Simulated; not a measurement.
**GaN: bowing of the gap in an alloy**

GaN, P6_3mc, a = 3.183 Å, c = 5.184 Å. The program: r2SCAN, PAW, 500 eV, Γ-centred 6×6×6 mesh on 16 atoms, Gaussian smearing 0.02 eV; no spin polarisation. Al replaces Ga on a share x of its sites in ordered cells of 16 atoms, relaxed within their symmetry; both ends keep this structure, and each row is the order of lowest energy at that x. The gap is read at the mesh points alone.

| x | gap (eV) |
| --- | --- |
| 0.000 | 2.351 |
| 0.250 | 2.924 |
| 0.500 | 3.533 |
| 0.750 | 4.153 |
| 0.875 | ? |
| 1.000 | 4.879 |

Q: Fit E(x) = (1 − x)E(0) + xE(1) − b x(1 − x) to the other rows and predict the missing gap.

A: With w = x(1 − x) and the drop under the straight line: x = 0.250, w = 0.1875, drop 0.059 eV; x = 0.500, w = 0.2500, drop 0.082 eV; x = 0.750, w = 0.1875, drop 0.094 eV. Σ w·drop / Σ w² gives b = 0.3704 eV. At x = 0.875 the line stands at 4.563 eV and the form gives 4.522 eV. The run gave 4.491 eV, so the fit is 0.031 eV too high, within twice the rms miss on the fitted rows (0.017 eV). These are small ordered cells, whose bowing can differ much from a random alloy's.

Semilocal functionals give gaps under the measured ones; changes of the gap mostly carry over better.

Cost: 7 runs of about 40 core-minutes in all, on Arm Neoverse V2 (shared hosts).

The gap widens at every step from GaN to AlN, and it stays below the straight line between the ends at each intermediate composition. The widening follows from the cation s character of the conduction-band edge: the Ga 4s level lies deeper than Al 3s because the filled 3d shell screens the nuclear charge incompletely. Ga 3d states also push the N 2p valence edge upwards, an effect that fades as Al replaces Ga. The bowing is modest, as expected for two cations of similar size that share the same anion.

It is not symmetric, however. The drop is larger at x = 0.750 than at x = 0.500, and the withheld row also falls below the fitted curve, so a single b understates the bowing on the Al-rich side. This suggests that a minority of Ga in AlN pulls the conduction edge down disproportionately, though the change of atomic order from row to row could have the same effect. Gaps alone do not show how the shift divides between the two band edges.
